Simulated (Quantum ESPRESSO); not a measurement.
**LaC2: zone-centre phonons under several settings**

```
La C
1.0
    -1.96700    1.96700    3.28600
     1.96700   -1.96700    3.28600
     1.96700    1.96700   -3.28600
La C
1 2
Direct
  0.00000 0.00000 0.00000
  0.59700 0.59700 0.00000
  0.40300 0.40300 0.00000
```

All runs used Quantum ESPRESSO 7.5; k mesh 8 × 8 × 8; relaxed cell; no spin polarisation; cutoff 612 eV.

```csv
level,potentials,occupations,volume (Å³/atom),lowest optical mode without the field (cm⁻¹),highest optical mode without the field (cm⁻¹)
PBE,GBRV 1.5 PBE,"cold, width 0.136 eV",?,?,?
LDA,GBRV 1.5 LDA,"gaussian, width 0.2 eV",16.14,299,1691
```

Problem. What stands in the row left open?

Solution. Volume 17.11 Å³/atom; lowest optical mode without the field 273 cm⁻¹; highest optical mode without the field 1650 cm⁻¹.

Wall-clock times: LDA phonon run, 19 min; PBE phonon run, 21 min. They ran on one thread of Arm Neoverse V1. Each time covers all that its run computed. The hosts were shared with other jobs.
